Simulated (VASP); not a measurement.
Crystal: BP.

```
P B
1.0
     3.18832    0.00000    0.00000
    -1.59416    2.76116    0.00000
     0.00000    0.00000    5.29007
P B
2 2
Direct
  0.33333 0.66667 0.37459
  0.66667 0.33333 0.87459
  0.33333 0.66667 0.00041
  0.66667 0.33333 0.50041
```

Measurements of this composition are mostly on another form, of space group No. 216.

| Property | Result |
| --- | --- |
| Program | VASP 6.6.1 |
| Task | single point |
| Functional | PBE |
| Potentials or basis | VASP PAW PBE potentials, release 64 (P, B) |
| Cutoff | 520 eV |
| k mesh | 10 × 10 × 5 |
| Occupations | fermi-dirac, width 0.05 eV |
| Spin | no spin polarisation |

On this cell: pressure 1.4 GPa; largest force 0.004 eV/Å; band gap on the k mesh 1.16 eV, indirect (least direct gap 2.74 eV).

The same run follows on a disturbed copy (atoms moved at random, drawn with an rms of 0.05 Å):

```
P B
1.0
     3.18832    0.00000    0.00000
    -1.59416    2.76116    0.00000
     0.00000    0.00000    5.29007
P B
2 2
Direct
  0.32402 0.66272 0.37485
  0.66348 0.33702 0.88026
  0.32937 0.66550 0.00732
  0.67189 0.33447 0.50038
```

Task: What changes?

Result: The energy moves by +7.8 meV/atom; pressure 1.6 GPa; largest force 0.892 eV/Å; band gap on the k mesh 0.98 eV, indirect (least direct gap 2.46 eV).

Forces on the atoms (eV/Å):
```
P    0.708  0.291  0.458
P    0.149 -0.245 -0.352
B   -0.126  0.208 -0.475
B   -0.731 -0.253  0.370
```

Stress tensor (GPa, compression positive):
```
 2.20  0.77 -0.90
 0.77  0.93 -0.08
-0.90 -0.08  1.76
```

Caveats: an odd mesh through Γ misses points on the zone boundary, where band edges often lie.

Of two timed runs behind this (PBE single point; inputs of 4 atoms), the shorter took 41 s of wall time and the longer 4 min, on one MPI rank of Intel Xeon Platinum 8488C (Sapphire Rapids). Launch command: `mpirun -np 1 vasp_std > vasp.out`. The hosts were shared, so the times are rough.
